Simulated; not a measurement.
SrAs2Pd2:

```
Pd Sr As
1.0
    -2.19903    2.19903    5.15455
     2.19903   -2.19903    5.15455
     2.19903    2.19903   -5.15455
Pd Sr As
2 1 2
Direct
  0.25000 0.75000 0.50000
  0.75000 0.25000 0.50000
  0.00000 0.00000 0.00000
  0.37621 0.37621 0.00000
  0.62379 0.62379 0.00000
```

The cell is a database's computed one.

| Property | Result |
| --- | --- |
| Program | unnamed code |
| Task | single point |
| Functional | PBE |
| Potentials or basis | built-in PAW |
| Cutoff | 420 eV (not typed: the program's choice for these potentials) |
| k mesh | 9 × 9 × 9 |
| Occupations | fermi-dirac, width 0.05 eV |
| Spin | no spin polarisation |

On this cell: pressure 1.9 GPa; largest force 0.007 eV/Å; band gap on the k mesh none (metal or under the smearing width).

The same run follows on a disturbed copy (atoms moved at random, drawn with an rms of 0.05 Å):

```
Pd Sr As
1.0
    -2.19903    2.19903    5.15455
     2.19903   -2.19903    5.15455
     2.19903    2.19903   -5.15455
Pd Sr As
2 1 2
Direct
  0.25056 0.74967 0.50255
  0.75114 0.26161 0.51094
  0.00924 0.00861 0.00930
  0.37100 0.37402 0.99732
  0.62826 0.61911 0.00153
```

Q: What does the disturbed cell give?

A: The energy (extrapolated to zero smearing) moves by +3.6 meV/atom; pressure 2.2 GPa; largest force 0.342 eV/Å; band gap on the k mesh none (metal or under the smearing width).

Forces in eV/Å, atoms in the order of the input:
```
Pd  -0.008  0.085  0.052
Pd  -0.247 -0.068  0.017
Sr  -0.077 -0.054 -0.207
As   0.003  0.125  0.172
As   0.329 -0.088 -0.033
```

Stress tensor (GPa, compression positive):
```
 2.24  0.00 -0.34
 0.00  2.30  0.24
-0.34  0.24  1.95
```

Of two timed runs behind this (PBE single point; inputs of 5 atoms), the shorter took 10 s of wall time and the longer 45 s, on 2 threads of Intel Xeon Platinum 8581C (Emerald Rapids). Launch command: `dft run input.yaml --threads 2 --pin off --max-ram 5120MiB --backend cpu --events-out ev --progress --plain --runs-dir out`. The hosts were shared with other jobs. The program was a development build.
